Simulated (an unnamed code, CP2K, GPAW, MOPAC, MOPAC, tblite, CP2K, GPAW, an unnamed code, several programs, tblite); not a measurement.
# MgCdTe2: cheap methods against density-functional theory

Aim: run MgCdTe2 through methods of unlike cost and see what each gets.

Method: no spin polarisation, static lattice; gaps from single points on the cell relaxed beforehand with r²SCAN, in MOPAC, tblite, CP2K, GPAW, the unnamed code (versions at each run).

## (1) Starting point

Symmetry: R3m, No. 160, trigonal system. Conventional cell: a = 4.610 Å, b = 4.610 Å, c = 22.501 Å, α = 90.00°, β = 90.00°, γ = 120.00°. Around Mg (site symmetry 3m) lie 4 Te at 2.80 Å. Cd (site symmetry 3m) is surrounded by 4 Te at 2.84 Å. Te (site symmetry 3m) has 3 Mg at 2.80 Å and 1 Cd at 2.84 Å as nearest neighbours. Te (site symmetry 3m) has 1 Mg at 2.80 Å and 3 Cd at 2.84 Å as nearest neighbours.

As a file:

```cif
data_structure
_symmetry_space_group_name_H-M 'P 1'
_symmetry_Int_Tables_number 1
_cell_length_a 7.9587
_cell_length_b 7.9587
_cell_length_c 7.9587
_cell_angle_alpha 33.672
_cell_angle_beta 33.672
_cell_angle_gamma 33.672
_cell_volume 138.06
loop_
_atom_site_label
_atom_site_type_symbol
_atom_site_fract_x
_atom_site_fract_y
_atom_site_fract_z
_atom_site_occupancy
Mg1 Mg 0.50083 0.50083 0.50083 1
Cd1 Cd 0.99950 0.99950 0.99950 1
Te1 Te 0.87331 0.87331 0.87331 1
Te2 Te 0.37636 0.37636 0.37636 1
```

The structure type (database structure) is imposed and need not be the compound's stable one.

## (2) PM6 (semi-empirical, MOPAC 23.2.5)

The gap of PM6 and PM7 is a difference of Hartree-Fock-like orbital energies, with no screening; it often comes out too large, and it hangs on the parameters.

Input file run.mop:

```
PM6 1SCF GRADIENTS AUX(PRECISION=6) THREADS=1
crystal as a cluster of 3x3x1 conventional cells

Mg 2.305112 1 1.330857 1 -3.731417 1
Cd 2.305112 1 1.330857 1 -15.012024 1
Te 2.305112 1 1.330857 1 -17.851493 1
Te 2.305112 1 1.330857 1 -6.532157 1
Mg 0.000000 1 5.323429 1 -3.731417 1
Cd 0.000000 1 5.323429 1 -15.012024 1
Te 0.000000 1 5.323429 1 -17.851493 1
Te 0.000000 1 5.323429 1 -6.532157 1
Mg 0.000000 1 2.661714 1 -18.732152 1
Cd -0.000000 1 2.661714 1 -7.511657 1
Te 0.000000 1 2.661714 1 -10.351125 1
Te 0.000000 1 2.661714 1 -21.532893 1
Mg 0.000000 1 0.000000 1 -11.231784 1
Cd 0.000000 1 0.000000 1 -0.011289 1
Te 0.000000 1 0.000000 1 -2.850758 1
Te 0.000000 1 0.000000 1 -14.032525 1
Mg -2.305112 1 9.316000 1 -3.731417 1
Cd -2.305112 1 9.316000 1 -15.012024 1
Te -2.305112 1 9.316000 1 -17.851493 1
Te -2.305112 1 9.316000 1 -6.532157 1
Mg -2.305112 1 6.654286 1 -18.732152 1
Cd -2.305112 1 6.654286 1 -7.511657 1
Te -2.305112 1 6.654286 1 -10.351125 1
Te -2.305112 1 6.654286 1 -21.532893 1
Mg -2.305112 1 3.992571 1 -11.231784 1
Cd 11.525561 1 3.992571 1 -0.011289 1
Te 11.525561 1 3.992571 1 -2.850758 1
Te -2.305112 1 3.992571 1 -14.032525 1
Mg -4.610224 1 10.646857 1 -18.732152 1
Cd -4.610224 1 10.646857 1 -7.511657 1
Te -4.610224 1 10.646857 1 -10.351125 1
Te -4.610224 1 10.646857 1 -21.532893 1
Mg -4.610224 1 7.985143 1 -11.231784 1
Cd 9.220449 1 7.985143 1 -0.011289 1
Te 9.220449 1 7.985143 1 -2.850758 1
Te -4.610224 1 7.985143 1 -14.032525 1
Mg 6.915336 1 1.330857 1 -3.731417 1
Cd 6.915336 1 1.330857 1 -15.012024 1
Te 6.915336 1 1.330857 1 -17.851493 1
Te 6.915336 1 1.330857 1 -6.532157 1
Mg 4.610224 1 5.323429 1 -3.731417 1
Cd 4.610224 1 5.323429 1 -15.012024 1
Te 4.610224 1 5.323429 1 -17.851493 1
Te 4.610224 1 5.323429 1 -6.532157 1
Mg 4.610224 1 2.661714 1 -18.732152 1
Cd 4.610224 1 2.661714 1 -7.511657 1
Te 4.610224 1 2.661714 1 -10.351125 1
Te 4.610224 1 2.661714 1 -21.532893 1
Mg 4.610224 1 0.000000 1 -11.231784 1
Cd 4.610224 1 0.000000 1 -0.011289 1
Te 4.610224 1 0.000000 1 -2.850758 1
Te 4.610224 1 0.000000 1 -14.032525 1
Mg 2.305112 1 9.316000 1 -3.731417 1
Cd 2.305112 1 9.316000 1 -15.012024 1
Te 2.305112 1 9.316000 1 -17.851493 1
Te 2.305112 1 9.316000 1 -6.532157 1
Mg 2.305112 1 6.654286 1 -18.732152 1
Cd 2.305112 1 6.654286 1 -7.511657 1
Te 2.305112 1 6.654286 1 -10.351125 1
Te 2.305112 1 6.654286 1 -21.532893 1
Mg 2.305112 1 3.992571 1 -11.231784 1
Cd 2.305112 1 3.992571 1 -0.011289 1
Te 2.305112 1 3.992571 1 -2.850758 1
Te 2.305112 1 3.992571 1 -14.032525 1
Mg 0.000000 1 10.646857 1 -18.732152 1
Cd 0.000000 1 10.646857 1 -7.511657 1
Te 0.000000 1 10.646857 1 -10.351125 1
Te 0.000000 1 10.646857 1 -21.532893 1
Mg 0.000000 1 7.985143 1 -11.231784 1
Cd 0.000000 1 7.985143 1 -0.011289 1
Te 0.000000 1 7.985143 1 -2.850758 1
Te 0.000000 1 7.985143 1 -14.032525 1
Mg 11.525561 1 1.330857 1 -3.731417 1
Cd 11.525561 1 1.330857 1 -15.012024 1
Te 11.525561 1 1.330857 1 -17.851493 1
Te 11.525561 1 1.330857 1 -6.532157 1
Mg 9.220449 1 5.323429 1 -3.731417 1
Cd 9.220449 1 5.323429 1 -15.012024 1
Te 9.220449 1 5.323429 1 -17.851493 1
Te 9.220449 1 5.323429 1 -6.532157 1
Mg 9.220449 1 2.661714 1 -18.732152 1
Cd 9.220449 1 2.661714 1 -7.511657 1
Te 9.220449 1 2.661714 1 -10.351125 1
Te 9.220449 1 2.661714 1 -21.532893 1
Mg 9.220449 1 0.000000 1 -11.231784 1
Cd 9.220449 1 0.000000 1 -0.011289 1
Te 9.220449 1 0.000000 1 -2.850758 1
Te 9.220449 1 0.000000 1 -14.032525 1
Mg 6.915336 1 9.316000 1 -3.731417 1
Cd 6.915336 1 9.316000 1 -15.012024 1
Te 6.915336 1 9.316000 1 -17.851493 1
Te 6.915336 1 9.316000 1 -6.532157 1
Mg 6.915336 1 6.654286 1 -18.732152 1
Cd 6.915336 1 6.654286 1 -7.511657 1
Te 6.915336 1 6.654286 1 -10.351125 1
Te 6.915336 1 6.654286 1 -21.532893 1
Mg 6.915336 1 3.992571 1 -11.231784 1
Cd 6.915336 1 3.992571 1 -0.011289 1
Te 6.915336 1 3.992571 1 -2.850758 1
Te 6.915336 1 3.992571 1 -14.032525 1
Mg 4.610224 1 10.646857 1 -18.732152 1
Cd 4.610224 1 10.646857 1 -7.511657 1
Te 4.610224 1 10.646857 1 -10.351125 1
Te 4.610224 1 10.646857 1 -21.532893 1
Mg 4.610224 1 7.985143 1 -11.231784 1
Cd 4.610224 1 7.985143 1 -0.011289 1
Te 4.610224 1 7.985143 1 -2.850758 1
Te 4.610224 1 7.985143 1 -14.032525 1
Tv -6.915336 1 11.977714 1 0.000000 1
Tv 13.830673 1 0.000000 1 0.000000 1
Tv 0.000000 1 0.000000 1 -22.501103 1
```

The run is started by

```console
> mopac run.mop
```

Output, shortened:

```text
[...]
           Empirical Formula: Mg27 Cd27 Te54  =   108 atoms
[...]
     SCF FIELD WAS ACHIEVED
[...]
                                                       MOPAC v23.2.5 Linux
          FINAL HEAT OF FORMATION =     -15211.78158 KCAL/MOL =  -63646.09413 KJ/MOL
          H.o.F. per unit cell    =       -563.39932 KCAL, for 27 unit cells, unit cell = Mg1 Cd1 Te2
          GRADIENT NORM           =       2622.17479          =       252.31890 PER ATOM
          IONIZATION POTENTIAL    =          6.537370 EV
          HOMO LUMO ENERGIES (EV) =         -6.537  0.657
          NO. OF FILLED LEVELS    =        216
          MOLECULAR WEIGHT        =      10581.7050         POINT GROUP:  C1
          VOLUME OF UNIT CELL     =       3727.529 CUBIC ANGSTROMS
          DENSITY                 =          4.714 GRAMS/CC
                              A   =         13.831 ANGSTROMS
                              B   =         13.831 ANGSTROMS
                              C   =         22.501 ANGSTROMS
[...]
                             CARTESIAN COORDINATES
   1   Mg        2.305112000     1.330857000    -3.731417000
   2   Cd        2.305112000     1.330857000   -15.012024000
   3   Te        2.305112000     1.330857000   -17.851493000
   4   Te        2.305112000     1.330857000    -6.532157000
   5   Mg        0.000000000     5.323429000    -3.731417000
   6   Cd        0.000000000     5.323429000   -15.012024000
   7   Te        0.000000000     5.323429000   -17.851493000
   8   Te        0.000000000     5.323429000    -6.532157000
   9   Mg        0.000000000     2.661714000   -18.732152000
  10   Cd       -0.000000000     2.661714000    -7.511657000
  11   Te        0.000000000     2.661714000   -10.351125000
  12   Te        0.000000000     2.661714000   -21.532893000
  13   Mg        0.000000000     0.000000000   -11.231784000
[...]
              NET ATOMIC CHARGES AND DIPOLE CONTRIBUTIONS
  ATOM NO.   TYPE          CHARGE      No. of ELECS.   s-Pop       p-Pop
    1         Mg           0.812814        1.1872     0.78390     0.40329
    2         Cd           0.818270        1.1817     0.62691     0.55482
    3         Te          -0.806770        6.8068     1.83864     4.96813
    4         Te          -0.824259        6.8243     1.79592     5.02834
    5         Mg           0.812863        1.1871     0.78387     0.40327
    6         Cd           0.818287        1.1817     0.62690     0.55481
    7         Te          -0.806899        6.8069     1.83863     4.96827
    8         Te          -0.824305        6.8243     1.79591     5.02839
    9         Mg           0.812877        1.1871     0.78387     0.40326
   10         Cd           0.818294        1.1817     0.62690     0.55481
   11         Te          -0.806770        6.8068     1.83864     4.96813
   12         Te          -0.824255        6.8243     1.79592     5.02833
[...]
 * JOB ENDED NORMALLY *
[...]
```

Gap 7.19 eV. The 108 atoms of the cluster fold only a few k-points onto the zone centre, so gap and energy may not be converged in the cluster's size. The state is unphysical (a heat of formation of -141 kcal/mol an atom), so these numbers say nothing of the crystal.

## (3) GFN1-xTB (tight binding, tblite 0.8.0)

Input file run.py:

```python
import json
from ase import Atoms
from ase.build import make_supercell
from ase.units import Bohr, GPa, Hartree
from tblite.interface import Calculator

atoms = Atoms(['Mg', 'Cd', 'Te', 'Te'],
              cell=[[2.30511216, 1.33085713, 7.50036758], [-2.30511216, 1.33085713, 7.50036758], [0.0, -2.66171426, 7.50036758]],
              scaled_positions=[[0.500834055, 0.500834055, 0.500834055], [0.999498285, 0.999498285, 0.999498285], [0.873305873, 0.873305873, 0.873305873], [0.376362787, 0.376362787, 0.376362787]],
              pbc=True)
cluster = make_supercell(atoms, [[0, 3, -3], [3, -3, 0], [-1, -1, -1]])
calc = Calculator('GFN1-xTB', cluster.numbers, cluster.positions / Bohr, lattice=cluster.cell[:] / Bohr, periodic=cluster.pbc)
calc.set('temperature', 0.02 / Hartree)
calc.set('max-iter', 150)
res = calc.singlepoint()
levels = res.get('orbital-energies') * Hartree
nv = round(res.get('orbital-occupations').sum() / 2)
cells = len(cluster) // len(atoms)
out = {'energy_per_cell': res.get('energy') * Hartree / cells, 'homo': levels[nv - 1], 'lumo': levels[nv],
       'stress': (-res.get('virial') * Hartree / cluster.get_volume() / GPa).tolist(), 'charges': res.get('charges')[:len(atoms)].tolist(), 'electrons': 2 * nv / cells}
json.dump(out, open('results.json', 'w'))
for key, value in out.items():
    print(key, value)
```

The run is started by

```console
> python run.py
```

Output:

```text
------------------------------------------------------------
  cycle        total energy    energy error   density error
------------------------------------------------------------
      1     -252.5485492261  -2.5214440E+02   6.1684235E-01
      2     -253.6331895279  -1.0846403E+00   2.9900397E-01
      3     -253.6203975505   1.2791977E-02   1.7462709E-01
      4     -253.8279934147  -2.0759586E-01   2.1738618E-02
      5     -253.8403839771  -1.2390562E-02   9.2495736E-04
      6     -253.8403972049  -1.3227768E-05   3.3989953E-04
      7     -253.8403937379   3.4669309E-06   1.3360595E-04
      8     -253.8403974493  -3.7113821E-06   1.5920352E-05
      9     -253.8403974629  -1.3583588E-08   1.8972157E-06
------------------------------------------------------------

energy_per_cell -255.8277423682009
homo -9.136437674433669
lumo -8.598690424530819
stress [[-1.725714054915509, 8.248138984474833e-06, 3.194858151393869e-08], [8.248138984398602e-06, -1.7257046350111103, 5.601229334998518e-08], [3.194858156261386e-08, 5.601229334501555e-08, -2.0601434403427454]]
charges [0.20362474217214122, 0.11618913849179258, -0.1772053873260366, -0.1425971539123766]
electrons 16.0
```

Gap 0.54 eV; pressure -1.8 GPa. The 108 atoms of the cluster fold only a few k-points onto the zone centre, so gap and energy may not be converged in the cluster's size.

Further single points at scaled volumes (the reference cell, shape and fractional coordinates held; logs not shown):

| volume (Å³/atom) | energy (meV/atom, from the lowest) |
| --- | --- |
| 30.37 | 33.1 |
| 32.44 | 0.0 |
| 34.51 | 7.9 |
| 36.59 | 43.9 |
| 38.66 | 99.5 |

A third-order Birch-Murnaghan fit gives V₀ = 32.99 Å³ an atom and B₀ = 45 GPa, with shape and fractional coordinates held.

## (4) GFN2-xTB (tight binding, tblite 0.8.0)

Input file run.py:

```python
import json
from ase import Atoms
from ase.build import make_supercell
from ase.units import Bohr, GPa, Hartree
from tblite.interface import Calculator

atoms = Atoms(['Mg', 'Cd', 'Te', 'Te'],
              cell=[[2.30511216, 1.33085713, 7.50036758], [-2.30511216, 1.33085713, 7.50036758], [0.0, -2.66171426, 7.50036758]],
              scaled_positions=[[0.500834055, 0.500834055, 0.500834055], [0.999498285, 0.999498285, 0.999498285], [0.873305873, 0.873305873, 0.873305873], [0.376362787, 0.376362787, 0.376362787]],
              pbc=True)
cluster = make_supercell(atoms, [[0, 3, -3], [3, -3, 0], [-1, -1, -1]])
calc = Calculator('GFN2-xTB', cluster.numbers, cluster.positions / Bohr, lattice=cluster.cell[:] / Bohr, periodic=cluster.pbc)
calc.set('temperature', 0.02 / Hartree)
calc.set('max-iter', 150)
res = calc.singlepoint()
levels = res.get('orbital-energies') * Hartree
nv = round(res.get('orbital-occupations').sum() / 2)
cells = len(cluster) // len(atoms)
out = {'energy_per_cell': res.get('energy') * Hartree / cells, 'homo': levels[nv - 1], 'lumo': levels[nv],
       'stress': (-res.get('virial') * Hartree / cluster.get_volume() / GPa).tolist(), 'charges': res.get('charges')[:len(atoms)].tolist(), 'electrons': 2 * nv / cells}
json.dump(out, open('results.json', 'w'))
for key, value in out.items():
    print(key, value)
```

The run is started by

```console
> python run.py
```

Output:

```text
------------------------------------------------------------
  cycle        total energy    energy error   density error
------------------------------------------------------------
      1     -182.5916224553  -1.8305878E+02   5.3531550E-01
      2     -162.6801206755   1.9911502E+01   3.6104044E-01
      3     -163.0340496196  -3.5392894E-01   9.0121269E-01
      4     -162.4272081596   6.0684146E-01   8.3027992E-01
      5     -197.2827366621  -3.4855529E+01   4.2314546E-01
      6     -202.2964708572  -5.0137342E+00   2.0470957E-01
      7     -200.9695122121   1.3269586E+00   3.0911493E-01
      8     -201.1257117919  -1.5619958E-01   3.1839159E-01
      9     -201.2758649889  -1.5015320E-01   2.6441324E-01
     10     -202.4539040171  -1.1780390E+00   1.3637902E-01
     11     -202.9478274107  -4.9392339E-01   7.2281308E-02
     12     -203.1131307984  -1.6530339E-01   3.9864109E-02
     13     -203.2155515767  -1.0242078E-01   2.2402205E-02
     14     -203.2498547047  -3.4303128E-02   1.6039026E-02
     15     -203.2607749579  -1.0920253E-02   1.1107261E-02
     16     -203.2765441726  -1.5769215E-02   4.8762693E-03
     17     -203.2780547483  -1.5105757E-03   2.3463069E-03
     18     -203.2780869197  -3.2171426E-05   2.0678708E-03
     19     -203.2780932302  -6.3105526E-06   1.8510314E-03
     20     -203.2776109847   4.8224556E-04   1.8814397E-03
     21     -203.2781582884  -5.4730373E-04   7.5845990E-04
     22     -203.2781792980  -2.1009529E-05   6.9301569E-04
     23     -203.2781818608  -2.5628264E-06   4.3384766E-04
     24     -203.2781833810  -1.5201763E-06   6.0715430E-05
     25     -203.2781821953   1.1856415E-06   9.0037807E-05
     26     -203.2781828738  -6.7851798E-07   6.6813275E-05
     27     -203.2781831519  -2.7801968E-07   4.8820887E-05
     28     -203.2781831995  -4.7689554E-08   4.5430046E-05
     29     -203.2781834009  -2.0140121E-07   4.2511149E-05
     30     -203.2781834083  -7.3891044E-09   2.1313848E-05
     31     -203.2781834309  -2.2599721E-08   1.2740867E-05
------------------------------------------------------------

energy_per_cell -204.86967109893354
homo -9.460560018936333
lumo -7.861021968361733
stress [[1.4431215513230826, -0.0001246542484214991, 1.2842244421141344e-06], [-0.00012465424842149342, 1.4429775662741122, -1.6240243316483418e-06], [1.2842244421566135e-06, -1.6240243316293524e-06, -0.16799661783001377]]
charges [0.37381852149295874, -0.13202082448682617, -0.136875805389549, -0.10492800760560697]
electrons 16.0
```

Gap 1.60 eV; pressure 0.9 GPa. The 108 atoms of the cluster fold only a few k-points onto the zone centre, so gap and energy may not be converged in the cluster's size.

Further single points at scaled volumes (the reference cell, shape and fractional coordinates held; logs not shown):

```
volume (Å³/atom)  energy (meV/atom, from the lowest)
           30.37                               100.8
           32.44                                28.9
           34.51                                 0.0
           36.59                                 1.1
           38.66                                23.3
```

A third-order Birch-Murnaghan fit gives V₀ = 35.43 Å³ an atom and B₀ = 34 GPa, with shape and fractional coordinates held.

## (5) PBE/single-zeta (small basis, GPAW 26.7.0)

A small atomic basis brings errors of its own in gap and pressure, and the grid adds noise to the pressure.

Input file run.py:

```python
import json
from ase import Atoms
from gpaw import GPAW, PW, FermiDirac

atoms = Atoms(['Mg', 'Cd', 'Te', 'Te'],
              cell=[[2.30511216, 1.33085713, 7.50036758], [-2.30511216, 1.33085713, 7.50036758], [0.0, -2.66171426, 7.50036758]],
              scaled_positions=[[0.500834055, 0.500834055, 0.500834055], [0.999498285, 0.999498285, 0.999498285], [0.873305873, 0.873305873, 0.873305873], [0.376362787, 0.376362787, 0.376362787]],
              pbc=True)
calc = GPAW(mode='lcao', basis='sz(dzp)', h=0.2, xc='PBE', kpts={'size': (4, 4, 4), 'gamma': True},
            occupations=FermiDirac(0.02), maxiter=100, legacy_gpaw=True, txt='gpaw.txt')
atoms.calc = calc
res = {'energy': atoms.get_potential_energy(force_consistent=True)}
res['electrons'] = calc.get_number_of_electrons()
res['k'] = calc.get_ibz_k_points().tolist()
res['levels'] = [calc.get_eigenvalues(kpt=i).tolist() for i in range(len(res['k']))]
points = [[0.0, 0.0, 0.0], [-0.5, -0.5, -0.5], [-0.5, -0.187656, -0.812344], [-0.187656, 0.187656, -0.5], [0.0, 0.0, -0.5], [0.0, 0.343828, -0.343828], [-0.343828, 0.0, -0.656172], [-0.5, 0.0, -0.5]]
bands = calc.fixed_density(kpts=points, symmetry='off', txt='bands.txt')
res['points'] = [bands.get_eigenvalues(kpt=i).tolist() for i in range(len(points))]
json.dump(res, open('results.json', 'w'))
print('free energy (eV):', round(res['energy'], 5))
```

The run is started by

```console
> python run.py
```

Output, shortened:

```text
[...]
    cutoffs:
[...]
  Total Charge: 0.000000
[...]
Number of atoms: 4
[...]
Number of bands in calculation: 25
Number of valence electrons: 34
[...]
iter:   1    -8.001534        c
[...]
iter:   7    -7.886510c       c -4.20c
Converged after 7 iterations.
Dipole moment: (0.000000, 0.000000, 32.604244) |e|*Ang
Energy contributions relative to reference atoms: (reference = -527204.130093)
Kinetic:        +44.397414
Potential:      -39.366380
External:        +0.000000
XC:             -14.517499
Entropy (-ST):   -0.000000
Local:           +1.599956
SIC:             +0.000000
--------------------------
Free energy:     -7.886510
Extrapolated:    -7.886510
[...]
 Kpt  Band  Eigenvalues  Occupancy
  0    15      2.86949    2.00000
  0    16      2.86949    2.00000
  0    17      4.17609    0.00000
  0    18      5.62399    0.00000
  1    15      2.24748    2.00000
  1    16      2.29082    2.00000
  1    17      5.97122    0.00000
  1    18      6.95227    0.00000
Fermi level: 3.63836
Gap: 1.307 eV
Transition (v -> c):
  (s=0, k=0, n=16, [0.00, 0.00, 0.00]) -> (s=0, k=0, n=17, [0.00, 0.00, 0.00])
No difference between direct/indirect transitions
free energy (eV): -7.88651
```

Wall time 11 s (1 thread of Arm Neoverse V1, shared host); peak memory 0.17 GiB.

Gap 1.31 eV.

(Part 1 of 2 ends here.)
